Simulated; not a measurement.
K2Cr2AsHO10: 41K nuclear quadrupole resonance

Cell: a Materials Project structure (computed, not necessarily an observed phase), taken as it stands.

Space group P3_2 (No. 145); a = 7.8441, c = 14.7455 Å, γ = 120.00°.

| site | Wyckoff | site symmetry | x | y | z |
| --- | --- | --- | --- | --- | --- |
| K1 | 3a | 1 | 0.3540 | 0.2334 | 0.6800 |
| K4 | 3a | 1 | 0.7299 | 0.0574 | 0.8522 |
| Cr7 | 3a | 1 | 0.9132 | 0.6640 | 0.7638 |
| Cr10 | 3a | 1 | 0.3282 | 0.2380 | 0.9404 |
| H | 3a | 1 | 0.2967 | 0.6323 | 0.6439 |
| As | 3a | 1 | 0.2293 | 0.5422 | 0.8355 |
| O19 | 3a | 1 | 0.7474 | 0.5235 | 0.6900 |
| O22 | 3a | 1 | 0.8236 | 0.7575 | 0.8351 |
| O25 | 3a | 1 | 0.1008 | 0.8355 | 0.7103 |
| O28 | 3a | 1 | 0.9937 | 0.5164 | 0.8314 |
| O31 | 3a | 1 | 0.3423 | 0.5804 | 0.7358 |
| O34 | 3a | 1 | 0.3799 | 0.7301 | 0.9097 |
| O37 | 3a | 1 | 0.1660 | 0.3116 | 0.8814 |
| O40 | 3a | 1 | 0.1892 | 0.0410 | 0.9992 |
| O43 | 3a | 1 | 0.4564 | 0.1987 | 0.8650 |
| O46 | 3a | 1 | 0.4729 | 0.4146 | 0.0085 |

One atom of each set is listed.

Level of theory: DFT, PBE, plane waves and PAW, scalar-relativistic, 420 eV cutoff, Γ-centred 4×4×2 k-points, Fermi–Dirac smearing 0.02 eV.

41K: I = 3/2, Q = 73.40 mb (year-2017 value). Static lattice, zero field.

Problem. At which frequencies do the 41K NQR lines lie?

Solution. For I = 3/2 there is one line, ν = (|C_Q|/2)(1 + η²/3)^½.

```csv
site,atoms,V_zz (10²¹ V/m²),C_Q (MHz),η,line frequencies (MHz)
K1,3,1.67,2.97,0.28,1.50
K4,3,-0.58,-1.03,0.76,0.560
```

Problem. And for 39K (I = 3/2, Q = 60.30 mb) on K1?

Solution. C_Q scales with Q to 2.44 MHz, with lines at 1.23 MHz.

The largest force is 0.8 eV/Å, so the atoms aren't at the calculated equilibrium and relaxing them would move these values.

Hardware: 1 thread of Arm Neoverse V2 (aarch64; 8 cores open to the job, memory cap 3.0 GiB, no GPU), a shared host with a load of 0.3 a core. Wall time 4.5 min, CPU time 4.5 min, peak memory 2 GiB.
